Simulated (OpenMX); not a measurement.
MoPt:

```
Pt Mo
1.0
     2.82147    0.00000    0.00000
    -1.41074    2.44347    0.00000
     0.00000    0.00000    4.52709
Pt Mo
1 1
Direct
  0.33333 0.66667 0.50000
  0.66667 0.33333 0.00000
```

The cell comes from a database or a generator and needn't be the stable form of this composition.

Base run:

- Program: OpenMX 3.8.5
- Functional: PBE
- Potentials or basis: OpenMX 2013 PBE set, Pt7.0-s3p2d2f1, Mo7.0-s3p2d2, grid cutoff 400 Ry
- k mesh: 9 × 9 × 5
- Occupations: fermi-dirac, width 0.05 eV
- Spin: no spin polarisation

Its results: pressure 1.4 GPa; largest force 0.015 eV/Å.

**Question.** The run is repeated on the same cell with these changes: functional from PBE to LDA; potentials or basis from OpenMX 2013 PBE set, Pt7.0-s3p2d2f1, Mo7.0-s3p2d2, grid cutoff 400 Ry to OpenMX 2013 LDA set, Pt7.0-s3p2d2f1, Mo7.0-s3p2d2, grid cutoff 400 Ry. What comes out?

**Answer.** Pressure -12.3 GPa; largest force 0.015 eV/Å.

Caveats: the basis of atomic orbitals isn't converged, which shifts pressures, moduli and gaps.

Wall times with 2 atoms in the input: LDA band structure, 1.8 min; PBE band structure, 1.8 min. They ran on one thread of Arm Neoverse V2. Launch command: `openmx MoPt.dat -nt 1 > MoPt.std`. This isn't a like-for-like benchmark. The hosts were shared, so the times are rough.
